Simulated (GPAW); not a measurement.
# InGaP2 (R3m) in GPAW: single point with LDA

Aim: the single point of InGaP2 with LDA.

Program: GPAW 26.7.0. These are calculated values, not measurements. Logs are shortened: lines on timing, memory, paths and dates and some standing lists are left out, and cuts for length are marked. The log counts tension as positive stress, the text compression.

### 1 The structure

It takes space group R3m (No. 160, trigonal). The conventional cell has a = 4.055 Å, b = 4.055 Å, c = 19.903 Å, α = 90.00°, β = 90.00°, γ = 120.00°. In (site symmetry 3m) is surrounded by 4 P at 2.52 to 2.58 Å. Ga (site symmetry 3m) is surrounded by 4 P at 2.38 to 2.45 Å. P (site symmetry 3m) is surrounded by 3 Ga at 2.45 Å and 1 In at 2.58 Å. P (site symmetry 3m) is surrounded by 1 Ga at 2.38 Å and 3 In at 2.52 Å.

The cell comes from a database or a generator and needn't be the stable form of this composition.

### 2 Single point, LDA

run.py reads:

```python
from ase import Atoms
from ase.dft.bandgap import bandgap
from ase.io import write
from ase.units import GPa
from gpaw import GPAW, PW

atoms = Atoms(['In', 'Ga', 'P', 'P'],
              cell=[[2.0273717651, 1.1705036343, 6.6343427726],
                    [-2.0273717651, 1.1705036343, 6.6343427726],
                    [0.0, -2.3410072687, 6.6343427726]],
              scaled_positions=[[0.499753, 0.499753, 0.499753],
                                [0.999781, 0.999781, 0.999781],
                                [0.370042, 0.370042, 0.370042],
                                [0.880425, 0.880425, 0.880425]],
              pbc=True)

calc = GPAW(mode=PW(450),
            xc='LDA',
            kpts={'size': (6, 6, 6), 'gamma': True},
            occupations={'name': 'fermi-dirac', 'width': 0.05},
            nbands=25,
            maxiter=120,
            txt='gpaw.txt')
atoms.calc = calc
energy = atoms.get_potential_energy()
forces = atoms.get_forces()
stress = atoms.get_stress()
calc.write('gs.gpw')
write('result.traj', atoms)
print(f'Energy: {energy:.6f} eV')
print('Forces (eV/A):')
print(forces.round(4))
print('Stress (GPa):', (stress / GPa).round(3))
print('Fermi level:', round(calc.get_fermi_level(), 4), 'eV')
print(f'Gap: {bandgap(calc)[0]:.4f} eV, direct: {bandgap(calc, direct=True)[0]:.4f} eV')
```

Potentials or basis: the program's PAW data sets (release 1.2.1) made for this functional, pw.

Launch:

```bash
$ OMP_NUM_THREADS=1 python run.py
```

gpaw.txt:

```text
__  _  _
 | _ |_)|_||  |
 |__||  | ||/\| - 26.7.0

Input parameters:
  mode=PW(ecut=450.00000000000006),
  kpts=MonkhorstPack(size=(6, 6, 6), gamma=True),
  maxiter=120,
  nbands=25,
  occupations=Occupations(name='fermi-dirac', width=0.05),
  xc=XC(name='LDA')

Diagonalizing LCAO Hamiltonian
Converting LCAO to pw mode

       Ga

       P

       In

       P

Atoms  # Å, Bohr magnetons
|   | symbol |         x |         y |         z |    initial magnetic moments |
|---|--------|-----------|-----------|-----------|-----------------------------|
| 0 |     In | -0.000000 | -0.000000 |  9.946598 | ( 0.0000,  0.0000,  0.0000) |
| 1 |     Ga | -0.000000 | -0.000000 | 19.898670 | ( 0.0000,  0.0000,  0.0000) |
| 2 |      P | -0.000000 | -0.000000 |  7.364956 | ( 0.0000,  0.0000,  0.0000) |
| 3 |      P |  0.000000 | -0.000000 | 17.523124 | ( 0.0000,  0.0000,  0.0000) |

Unit cell  # Å
| periodic |         x |         y |        z |  lengths |    angles |
|----------|-----------|-----------|----------|----------|-----------|
|      yes |  2.027372 |  1.170504 | 6.634343 | 7.035255 | 33.497234 |
|      yes | -2.027372 |  1.170504 | 6.634343 | 7.035255 | 33.497234 |
|      yes |  0.000000 | -2.341007 | 6.634343 | 7.035255 | 33.497234 |

Number of symmetries: 6
Symmetry operations  # r_c * U_cc + t_c -> r_c
|   | kind |            matrix            |
|---|------|------------------------------|
| 0 |  E   |  1, 0, 0,  0, 1, 0,  0, 0, 1 |
| 1 |  σ   |  1, 0, 0,  0, 0, 1,  0, 1, 0 |
| 2 |  σ   |  0, 1, 0,  1, 0, 0,  0, 0, 1 |
| 3 |  C3  |  0, 1, 0,  0, 0, 1,  1, 0, 0 |
| 4 |  C3  |  0, 0, 1,  1, 0, 0,  0, 1, 0 |
| 5 |  σ   |  0, 0, 1,  0, 1, 0,  1, 0, 0 |

BZ-sampling:
  Number of BZ points: 216
  Number of IBZ points: 32

  Monkhorst-Pack size: [6, 6, 6]
  Monkhorst-Pack shift: [0.08333333333333333, 0.08333333333333333, 0.08333333333333333]

K-points  # in reciprocal-cell coordinates
|     |                                coordinates |     weight |
|-----|--------------------------------------------|------------|
|   0 | (  0.00000000,   0.00000000,   0.00000000) | 0.00462963 |
|   1 | (  0.16666667,   0.00000000,  -0.16666667) | 0.02777778 |
|   2 | (  0.16666667,   0.00000000,   0.00000000) | 0.02777778 |
|   3 | (  0.16666667,   0.16666667,  -0.16666667) | 0.02777778 |
|   4 | (  0.16666667,   0.16666667,   0.00000000) | 0.02777778 |
|   5 | (  0.16666667,   0.16666667,   0.16666667) | 0.00925926 |
|   6 | (  0.33333333,  -0.16666667,  -0.16666667) | 0.02777778 |
|   7 | (  0.33333333,   0.00000000,  -0.33333333) | 0.02777778 |
|   8 | (  0.33333333,   0.00000000,  -0.16666667) | 0.05555556 |
|   9 | (  0.33333333,   0.00000000,   0.00000000) | 0.02777778 |
| ... |                                            |            |
|  31 | (  0.50000000,   0.50000000,   0.50000000) | 0.00462963 |

Plane wave coefficients: 2064
Cutoff: 450.00000000000006 eV

Spin-components: 1 (collinear spins)
Bands:           25
Projectors:      21
Spin-degeneracy: 2
Datatype:        complex128

Parallelization:
  kpt:    1
  domain: 1
  band:   1

Density:
  Valence electrons: 26.0
  Components: 1
  Grid points: [35 35 35]
  Charge: 0.0  # |e|

Potential:
  Grid points: [35 35 35]

species:
  In:
    name:    Indium
    Z:       49.0
    valence: 13
    core:    36
    charge:  0.0  # [|e|]
    compensation charges:
      type: gauss
      rc: 0.36  # [Å]
      lmax: 2
    cutoffs:
      filter: 2.09  # [Å]
      core: 2.48  # [Å]
    projectors
    | kind |    occ | energy [eV] | rcut [Å] |
    |------|--------|-------------|----------|
    |   5s |  2.000 |      -8.474 |    1.185 |
    |   5p |  1.000 |      -2.700 |    1.244 |
    |   4d | 10.000 |     -18.723 |    1.148 |
    |    s |        |      18.738 |    1.185 |
    |    p |        |      24.512 |    1.244 |
    |    d |        |       8.489 |    1.148 |

    Using partial waves for In as LCAO basis

  Ga:
    name:    Gallium
    Z:       31.0
    valence: 3
    core:    28
    charge:  0.0  # [|e|]
    compensation charges:
      type: gauss
      rc: 0.37  # [Å]
      lmax: 2
    cutoffs:
      filter: 2.06  # [Å]
      core: 4.17  # [Å]
    projectors
    | kind |    occ | energy [eV] | rcut [Å] |
    |------|--------|-------------|----------|
    |   4s |  2.000 |      -9.167 |    1.164 |
    |   4p |  1.000 |      -2.734 |    1.164 |
    |    s |        |      18.045 |    1.164 |
    |    p |        |      24.478 |    1.164 |
    |    d |        |       0.000 |    1.164 |

    Using partial waves for Ga as LCAO basis

  P:
    name:    Phosphorus
    Z:       15.0
    valence: 5
    core:    10
    charge:  0.0  # [|e|]
    compensation charges:
      type: gauss
      rc: 0.30  # [Å]
      lmax: 2
    cutoffs:
      filter: 1.69  # [Å]
      core: 1.81  # [Å]
    projectors
    | kind |    occ | energy [eV] | rcut [Å] |
    |------|--------|-------------|----------|
    |   3s |  2.000 |     -14.015 |    0.953 |
    |   3p |  3.000 |      -5.596 |    0.953 |
    |    s |        |      13.197 |    0.953 |
    |    p |        |      21.615 |    0.953 |
    |    d |        |       0.000 |    0.953 |

    Using partial waves for P as LCAO basis

Reference energy: -231187.558139  # eV

eigensolver:
  PPCG
  Converge bands: occupied
  niter=2

density mixing:
  MSR1-Mixer
  Pratt-step length: 0.05
  Maximum mixing coefficient: 0.75
  Old densities: 10
  SVD Regularization: 0.005
  Good broyden scale: 1.0
  Trust region scale: 1.0
  Backstep threshold: 4.0
  History deletion threshold: 6.0
  Fourier metric: weight=20.0, sigma=0.015

occupation numbers:
  Fermi-Dirac:
    width: 0.0500  # eV

poisson solver:
  ecut: 3600.0000000000005  # eV

xc functional:
  name: None

convergence criteria:
- Maximum [total energy] change in last 3 cyles: 0.0005 eV / valence electron
- Maximum integral of absolute [dens]ity change: 0.0001 electrons / valence electron
- Maximum integral of absolute [eigenst]ate change: 4e-08 eV^2 / valence electron
maximum number of iterations: 120

SCF iterations
|iter     | |      energy | eigst |  dens |
|---------|-|-------------|-------|-------|
|iter:   1| |  -20.598054 | -0.32 |       |
|iter:   2| |  -20.485681 | -2.22 | -1.03 |
|iter:   3| |  -20.034275 | -1.83 | -1.07 |
|iter:   4| |  -20.022078 | -3.01 | -1.65 |
|iter:   5| |  -20.019449 | -3.57 | -2.15 |
|iter:   6| |  -20.018472c| -4.40 | -2.46 |
|iter:   7| |  -20.018487c| -5.90 | -3.10 |
|iter:   8| |  -20.018488c| -7.07 | -3.66 |
|iter:   9| |  -20.018488c| -7.47c| -4.42c|

Converged in 9 steps
Energy contributions relative to reference atoms: (reference = -231187.558139)

Energy contributions:
  Kinetic:          32.823447
  Coulomb:         -30.338156
  Zero:              0.186992
  External:          0.000000
  Xc:              -22.690691
  Entropy:          -0.000161
  Spinorbit:         0.000000
  ----------------------------
  Free energy:     -20.018569
  Extrapolated:    -20.018488

dipole moment: (-0.000000, -0.000000, 77.516909)  # |e|*Ang

Fermi level: 4.602
Eigenvalues  # (at kpt = [0.000, 0.000, 0.000])
| band index |      eig [eV] | occ [0-2] |
|------------|---------------|-----------|
|          0 |        -9.716 |     2.000 |
|        ... |               |           |
|          5 |        -7.442 |     2.000 |
|          6 |        -5.676 |     2.000 |
|          7 |        -1.783 |     2.000 |
|          8 |         3.201 |     2.000 |
|          9 |         3.201 |     2.000 |
|         10 |         4.180 |     2.000 |
|         11 |         4.382 |     1.976 |
|         12 |         4.382 |     1.976 |
|         13 |         4.770 |     0.067 |
|         14 |         5.801 |     0.000 |
|         15 |         8.098 |     0.000 |
|         16 |         8.098 |     0.000 |
|         17 |         8.154 |     0.000 |
|         18 |         9.071 |     0.000 |
|         19 |         9.071 |     0.000 |
|         20 |        11.690 |     0.000 |
|        ... |               |           |
|         24 |        14.122 |     0.000 |

Gap: 0.388 eV
Transition (v -> c):
  (s=0, k=0, n=12, [0.00, 0.00, 0.00]) -> (s=0, k=0, n=13, [0.00, 0.00, 0.00])
No difference between direct/indirect transitions

Forces  # eV/Ang
|       x |        y |        z |
|---------|----------|----------|
| 0.00000 |  0.00000 | -0.00319 |  # In   0
| 0.00000 | -0.00000 |  0.01635 |  # Ga   1
| 0.00000 | -0.00000 |  0.16728 |  # P    2
| 0.00000 |  0.00000 | -0.18018 |  # P    3

Stress tensor  # eV/Ang^3
|         x |         y |        z |
|-----------|-----------|----------|
|  0.028799 | -0.000000 | 0.000000 |
| -0.000000 |  0.028799 | 0.000000 |
|  0.000000 |  0.000000 | 0.029135 |

# Writing to gs.gpw (mode='')
```

It took 32 s on 1 thread of Intel Xeon 6975P-C (Granite Rapids), shared host; peak memory 0.23 GiB.

Results:

```yaml
Free_energy: -20.0186 eV
Pressure: -4.6 GPa
Largest_force: 0.180 eV/Å
Band_gap_on_the_k_mesh: 0.39 eV, direct
```

Forces in eV/Å, atoms in the order of the input:
```
In   0.000  0.000 -0.003
Ga   0.000  0.000  0.016
P    0.000  0.000  0.167
P    0.000  0.000 -0.180
```

Caveat: the cutoff is short for stress and forces, so pressures can be off by a GPa or more; spin-orbit coupling is left out, which moves the levels of the heavy elements; the program warned that so skewed a cell can give wrong results.
